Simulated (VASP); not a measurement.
Crystal: WO2.

```
CELL_PARAMETERS angstrom
2.67653 0.00000 -0.01190
0.00000 4.96778 0.00000
-2.65486 0.00000 4.97461
ATOMIC_POSITIONS crystal
W 0.00000 0.50000 0.00000
W 0.00000 0.00000 0.50000
O 0.72007 0.71936 0.21995
O 0.27993 0.21936 0.28005
O 0.27993 0.28064 0.78005
O 0.72007 0.78064 0.71995
```

The cell comes from a database or a generator and needn't be the stable form of this composition.

Program: VASP 6.6.1. Alike in all runs: task single point; level PBEsol; no spin polarisation; cell as given. Hardware: 1 thread of Intel(R) Xeon(R) 6975P-C (Granite Rapids), with other jobs on the host.

**Question.** Order these runs on this cell by their wall time, lowest first.
A. potentials or basis VASP PAW PBE potentials, release 64 (W_sv, O); k mesh 22 × 12 × 22; cutoff (eV) 520; smearing gaussian 0.1 eV
B. potentials or basis VASP PAW PBE potentials, release 64 (W_sv, O); k mesh 14 × 8 × 8; cutoff (eV) 520; smearing gaussian 0.5 eV
C. potentials or basis VASP PAW PBE potentials, release 64 (W_sv, O_h); k mesh 14 × 8 × 8; cutoff (eV) 900; smearing gaussian 0.1 eV

**Answer.** B (280 s), C (580 s), A (1600 s).
